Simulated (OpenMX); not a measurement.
# ScTe (P6_3/mmc) in OpenMX: reference runs

Reference runs on ScTe: the cell as given.

All numbers are computed with OpenMX 3.8.5; they aren't measurements. Logs are shortened: lines on timing, memory, paths and dates and some standing lists are left out, and cuts for length are marked.

### Step 1. The crystal as given

The structure is hexagonal, space group P6_3/mmc (No. 194). The conventional cell has a = 4.122 Å, b = 4.122 Å, c = 6.735 Å, α = 90.00°, β = 90.00°, γ = 120.00°. Te (site symmetry -6m2) is surrounded by 6 Sc at 2.92 Å. Sc (site symmetry -3m) is surrounded by 6 Te at 2.92 Å.

### Step 2. Single point, PBE

The input, ScTe.dat:

```
System.CurrrentDirectory             ./
System.Name                          ScTe
DATA.PATH                            ./DFT_DATA13
level.of.stdout                      1
level.of.fileout                     0
Species.Number                       2
<Definition.of.Atomic.Species
  Te  Te7.0-s3p2d2f1         Te_PBE13
  Sc  Sc7.0-s3p2d2           Sc_PBE13
Definition.of.Atomic.Species>

Atoms.Number                         4
Atoms.SpeciesAndCoordinates.Unit     FRAC
<Atoms.SpeciesAndCoordinates
    1  Te    0.6666666667    0.3333333333    0.7500000000   8.000  8.000
    2  Te    0.3333333333    0.6666666667    0.2500000000   8.000  8.000
    3  Sc    0.0000000000    0.0000000000    0.5000000000   5.500  5.500
    4  Sc    0.0000000000    0.0000000000    0.0000000000   5.500  5.500
Atoms.SpeciesAndCoordinates>

Atoms.UnitVectors.Unit               Ang
<Atoms.UnitVectors
     4.1220000000    0.0000000000    0.0000000000
    -2.0610000000    3.5697567144    0.0000000000
     0.0000000000    0.0000000000    6.7350000000
Atoms.UnitVectors>

scf.XcType                           GGA-PBE
scf.SpinPolarization                 off
scf.ElectronicTemperature            580.226
scf.energycutoff                     500.0
scf.maxIter                          100
scf.EigenvalueSolver                 band
scf.Kgrid                            9 9 5
scf.Mixing.Type                      rmm-diisk
scf.Init.Mixing.Weight               0.05
scf.Min.Mixing.Weight                0.001
scf.Max.Mixing.Weight                0.3
scf.Mixing.History                   25
scf.Mixing.StartPulay                8
scf.criterion                        1.0e-8
scf.stress.tensor                    on
MD.Type                              nomd
```

Potentials or basis: OpenMX 2013 PBE set, Te7.0-s3p2d2f1, Sc7.0-s3p2d2, grid cutoff 500 Ry.

Launch:

```sh
$ openmx ScTe.dat -nt 1 > ScTe.std
```

ScTe.out:

```text
Required cutoff energy (Ryd) for 3D-grids = 500.0000
      Used cutoff energy (Ryd) for 3D-grids = 499.6977, 499.6977, 493.5281
  Num. of grids of a-, b-, and c-axes = 48, 48, 90

  Num.Grid1.    48
  Num.Grid2.    48
  Num.Grid3.    90

  Cell_Volume =    668.776053190001 (Bohr^3)
  GridVol     =      0.003225193158 (Bohr^3)
  Cell vectors (bohr) of the grid cell (gtv)
    gtv_a =  0.162280219269,  0.000000000000,  0.000000000000
    gtv_b = -0.081140109635,  0.140538792419,  0.000000000000
    gtv_c =  0.000000000000,  0.000000000000,  0.141414494812
    |gtv_a| =  0.162280219269
    |gtv_b| =  0.162280219269
    |gtv_c| =  0.141414494812

***********************************************************

***********************************************************
                  SCF history at MD= 1
***********************************************************

   SCF=   1  NormRD=  1.000000000000  Uele= -58.650837045674
   SCF=   2  NormRD=  0.688026282263  Uele= -58.670802784755
   SCF=   3  NormRD=  0.616496397197  Uele= -58.704280153817
   SCF=   4  NormRD=  0.415785757311  Uele= -58.796457849512
   SCF=   5  NormRD=  0.283364183487  Uele= -58.851233244622
   SCF=   6  NormRD=  0.195135142851  Uele= -58.883196156382
   SCF=   7  NormRD=  0.135671692717  Uele= -58.901451218143
   SCF=   8  NormRD=  0.095124262330  Uele= -58.911586222608
   SCF=   9  NormRD=  0.006053833539  Uele= -58.921703744306
   SCF=  10  NormRD=  0.001830889043  Uele= -58.919263541213
   SCF=  11  NormRD=  0.000879743005  Uele= -58.919456554221
   SCF=  12  NormRD=  0.000033488090  Uele= -58.919266546792
   SCF=  13  NormRD=  0.000009239630  Uele= -58.919283358581
   SCF=  14  NormRD=  0.000061172988  Uele= -58.919279547758
   SCF=  15  NormRD=  0.000000685479  Uele= -58.919278952875
   SCF=  16  NormRD=  0.000000081865  Uele= -58.919279692303
   SCF=  17  NormRD=  0.000000025095  Uele= -58.919279685329

***********************************************************
        Total energy (Hartree) at MD = 1
***********************************************************

  Uele.        -58.919279685329

  Ukin.        162.313348397548
  UH0.       -2805.314440015310
  UH1.           0.007115532639
  Una.        -150.019641653729
  Unl.         -25.238222717990
  Uxc0.        -23.482166500293
  Uxc1.        -23.482166500293
  Ucore.      2572.743938803580
  Uhub.          0.000000000000
  Ucs.           0.000000000000
  Uzs.           0.000000000000
  Uzo.           0.000000000000
  Uef.           0.000000000000
  UvdW           0.000000000000
  Utot.       -292.472234653847

  Note:
[... 19 lines left out ...]
  (see also PRB 72, 045121(2005) for the energy contributions)

  Chemical potential (Hartree)      -0.136681355335

***********************************************************
           Eigenvalues (Hartree) of SCF KS-eq.
***********************************************************

   Chemical Potential (Hatree) =  -0.13668135533515
   Number of States            =  53.99999999999999
   Eigenvalues
              Up-spin           Down-spin

   kloop=0
   k1=  -0.44444 k2=  -0.44445 k3=  -0.40000

    1   -1.98590429195433  -1.98590429195433
    2   -1.98575995773718  -1.98575995773718
    3   -1.51998801601858  -1.51998801601858
    4   -1.51996409294370  -1.51996409294370
    5   -1.51980204944593  -1.51980204944593
    6   -1.51971547735884  -1.51971547735884
[... 67 lines left out ...]
   34   -0.04852045329502  -0.04852045329502
   35   -0.04199976492589  -0.04199976492589
   [... 55 higher levels ...]

   [... 200 further k-points ...]

   kloop=202
   k1=   0.00000 k2=  -0.00000 k3=   0.00000

    1   -1.98605416847653  -1.98605416847653
[... 46 lines left out ...]
      4   Sc      5.168587433  5.168587433  10.337174865   0.000000000

 Sum of MulP: up   =    27.00000 down          =    27.00000
              total=    54.00000 ideal(neutral)=    54.00000

  Decomposed Mulliken populations

    1   Te          Up spin      Down spin     Sum           Diff
            multiple
  s           0    0.924302837  0.924302837   1.848605675   0.000000000
   sum over m      0.924302837  0.924302837   1.848605675   0.000000000
  s           1   -0.001154334 -0.001154334  -0.002308669   0.000000000
   sum over m     -0.001154334 -0.001154334  -0.002308669   0.000000000
  s           2   -0.000787374 -0.000787374  -0.001574747   0.000000000
   sum over m     -0.000787374 -0.000787374  -0.001574747   0.000000000
   sum over m+mul  0.922361130  0.922361130   1.844722259   0.000000000
  px          0    0.739631907  0.739631907   1.479263813   0.000000000
  py          0    0.740043540  0.740043540   1.480087080   0.000000000
  pz          0    0.737312106  0.737312106   1.474624212   0.000000000
   sum over m      2.216987553  2.216987553   4.433975105   0.000000000
  px          1   -0.001260450 -0.001260450  -0.002520900   0.000000000
  py          1   -0.001265928 -0.001265928  -0.002531857   0.000000000
  pz          1   -0.001656901 -0.001656901  -0.003313802   0.000000000
   sum over m     -0.004183279 -0.004183279  -0.008366559   0.000000000
   sum over m+mul  2.212804273  2.212804273   4.425608547   0.000000000
  d3z^2-r^2   0    1.000095467  1.000095467   2.000190935   0.000000000
  dx^2-y^2    0    1.000022166  1.000022166   2.000044332   0.000000000
  dxy         0    1.000044902  1.000044902   2.000089804   0.000000000
  dxz         0    1.000196563  1.000196563   2.000393126   0.000000000
  dyz         0    1.000193206  1.000193206   2.000386413   0.000000000
   sum over m      5.000552304  5.000552304  10.001104609   0.000000000
  d3z^2-r^2   1    0.060862189  0.060862189   0.121724378   0.000000000
  dx^2-y^2    1    0.038928390  0.038928390   0.077856781   0.000000000
  dxy         1    0.038970558  0.038970558   0.077941117   0.000000000
  dxz         1    0.021270496  0.021270496   0.042540993   0.000000000
  dyz         1    0.021199110  0.021199110   0.042398221   0.000000000
   sum over m      0.181230745  0.181230745   0.362461489   0.000000000
   sum over m+mul  5.181783049  5.181783049  10.363566098   0.000000000
  f5z^2-3r^2  0    0.000768377  0.000768377   0.001536754   0.000000000
  f5xz^2-xr^2 0    0.004079554  0.004079554   0.008159108   0.000000000
  f5yz^2-yr^2 0    0.004036649  0.004036649   0.008073298   0.000000000
  fzx^2-zy^2  0   -0.000319887 -0.000319887  -0.000639774   0.000000000
  fxyz        0   -0.000309876 -0.000309876  -0.000619751   0.000000000
  fx^3-3*xy^2 0   -0.000390503 -0.000390503  -0.000781006   0.000000000
  f3yx^2-y^3  0    0.006599801  0.006599801   0.013199602   0.000000000
   sum over m      0.014464115  0.014464115   0.028928231   0.000000000
   sum over m+mul  0.014464115  0.014464115   0.028928231   0.000000000

    2   Te          Up spin      Down spin     Sum           Diff
            multiple
  s           0    0.924302837  0.924302837   1.848605675   0.000000000
   sum over m      0.924302837  0.924302837   1.848605675   0.000000000
  s           1   -0.001154334 -0.001154334  -0.002308669   0.000000000
   sum over m     -0.001154334 -0.001154334  -0.002308669   0.000000000
  s           2   -0.000787374 -0.000787374  -0.001574747   0.000000000
   sum over m     -0.000787374 -0.000787374  -0.001574747   0.000000000
   sum over m+mul  0.922361130  0.922361130   1.844722259   0.000000000
  px          0    0.739631907  0.739631907   1.479263813   0.000000000
  py          0    0.740043540  0.740043540   1.480087080   0.000000000
  pz          0    0.737312106  0.737312106   1.474624212   0.000000000
   sum over m      2.216987553  2.216987553   4.433975105   0.000000000
  px          1   -0.001260450 -0.001260450  -0.002520900   0.000000000
  py          1   -0.001265928 -0.001265928  -0.002531857   0.000000000
  pz          1   -0.001656901 -0.001656901  -0.003313802   0.000000000
   sum over m     -0.004183279 -0.004183279  -0.008366559   0.000000000
   sum over m+mul  2.212804273  2.212804273   4.425608547   0.000000000
  d3z^2-r^2   0    1.000095467  1.000095467   2.000190935   0.000000000
  dx^2-y^2    0    1.000022166  1.000022166   2.000044332   0.000000000
  dxy         0    1.000044902  1.000044902   2.000089804   0.000000000
  dxz         0    1.000196563  1.000196563   2.000393126   0.000000000
  dyz         0    1.000193206  1.000193206   2.000386413   0.000000000
   sum over m      5.000552304  5.000552304  10.001104609   0.000000000
  d3z^2-r^2   1    0.060862189  0.060862189   0.121724378   0.000000000
  dx^2-y^2    1    0.038928390  0.038928390   0.077856781   0.000000000
  dxy         1    0.038970558  0.038970558   0.077941117   0.000000000
  dxz         1    0.021270496  0.021270496   0.042540993   0.000000000
  dyz         1    0.021199110  0.021199110   0.042398221   0.000000000
   sum over m      0.181230745  0.181230745   0.362461489   0.000000000
   sum over m+mul  5.181783049  5.181783049  10.363566098   0.000000000
  f5z^2-3r^2  0    0.000768377  0.000768377   0.001536754   0.000000000
  f5xz^2-xr^2 0    0.004079554  0.004079554   0.008159108   0.000000000
  f5yz^2-yr^2 0    0.004036649  0.004036649   0.008073298   0.000000000
  fzx^2-zy^2  0   -0.000319887 -0.000319887  -0.000639774   0.000000000
  fxyz        0   -0.000309876 -0.000309876  -0.000619751   0.000000000
  fx^3-3*xy^2 0   -0.000390503 -0.000390503  -0.000781006   0.000000000
  f3yx^2-y^3  0    0.006599801  0.006599801   0.013199602   0.000000000
   sum over m      0.014464115  0.014464115   0.028928231   0.000000000
   sum over m+mul  0.014464115  0.014464115   0.028928231   0.000000000

    3   Sc          Up spin      Down spin     Sum           Diff
            multiple
  s           0    0.999989094  0.999989094   1.999978189   0.000000000
   sum over m      0.999989094  0.999989094   1.999978189   0.000000000
  s           1    0.159974695  0.159974695   0.319949390   0.000000000
   sum over m      0.159974695  0.159974695   0.319949390   0.000000000
  s           2   -0.007036967 -0.007036967  -0.014073933   0.000000000
   sum over m     -0.007036967 -0.007036967  -0.014073933   0.000000000
   sum over m+mul  1.152926823  1.152926823   2.305853645   0.000000000
  px          0    0.995433305  0.995433305   1.990866611   0.000000000
  py          0    0.995433291  0.995433291   1.990866582   0.000000000
  pz          0    0.995451362  0.995451362   1.990902724   0.000000000
   sum over m      2.986317959  2.986317959   5.972635917   0.000000000
  px          1    0.061067695  0.061067695   0.122135390   0.000000000
[... 36 lines left out ...]
  d3z^2-r^2   0    0.245770018  0.245770018   0.491540036   0.000000000
  dx^2-y^2    0    0.144309935  0.144309935   0.288619871   0.000000000
  dxy         0    0.145030235  0.145030235   0.290060471   0.000000000
  dxz         0    0.162271281  0.162271281   0.324542561   0.000000000
  dyz         0    0.162165167  0.162165167   0.324330333   0.000000000
   sum over m      0.859546636  0.859546636   1.719093272   0.000000000
  d3z^2-r^2   1   -0.000573816 -0.000573816  -0.001147631   0.000000000
  dx^2-y^2    1   -0.001801899 -0.001801899  -0.003603798   0.000000000
  dxy         1   -0.001793528 -0.001793528  -0.003587055   0.000000000
  dxz         1    0.000208926  0.000208926   0.000417853   0.000000000
  dyz         1    0.000210583  0.000210583   0.000421166   0.000000000
   sum over m     -0.003749733 -0.003749733  -0.007499467   0.000000000
   sum over m+mul  0.855796903  0.855796903   1.711593805   0.000000000

***********************************************************
       xyz-coordinates (Ang) and forces (Hartree/Bohr)
***********************************************************

<coordinates.forces
  4
    1    Te     2.06100   1.18992   5.05125  -0.000110856064  0.000248956682  0.000000000231
    2    Te    -0.00000   2.37984   1.68375   0.000110856010 -0.000248956682 -0.000000000231
    3    Sc     0.00000   0.00000   3.36750   0.000000000027  0.000000000000  0.000000000000
    4    Sc     0.00000   0.00000   0.00000   0.000000000028 -0.000000000000 -0.000000000000
coordinates.forces>

***********************************************************
       Fractional coordinates of the final structure
***********************************************************

     1     Te     0.66666666670000   0.33333333330000   0.75000000000000
     2     Te     0.33333333330000   0.66666666670000   0.25000000000000
     3     Sc     0.00000000000000   0.00000000000000   0.50000000000000
     4     Sc     0.00000000000000   0.00000000000000   0.00000000000000
```

It took 3.4 min on 1 thread of Arm Neoverse V2, shared host; peak memory 1.4 GiB.

What came out:

| Quantity | Value |
| --- | --- |
| Free energy | -7958.6067 eV |
| Pressure | 3.8 GPa |
| Largest force | 0.014 eV/Å |
| Band gap on the k mesh | none (metal or under the smearing width) |
| Mulliken charges | Te -0.66; Sc +0.66 e |

Forces on the atoms (eV/Å):
```
Te  -0.006  0.013  0.000
Te   0.006 -0.013  0.000
Sc   0.000  0.000  0.000
Sc   0.000  0.000  0.000
```

Caveat: Mulliken charges move with the basis; the basis of atomic orbitals isn't converged, which shifts pressures, moduli and gaps. The run has no spin-orbit coupling, so splittings on Te are missing.
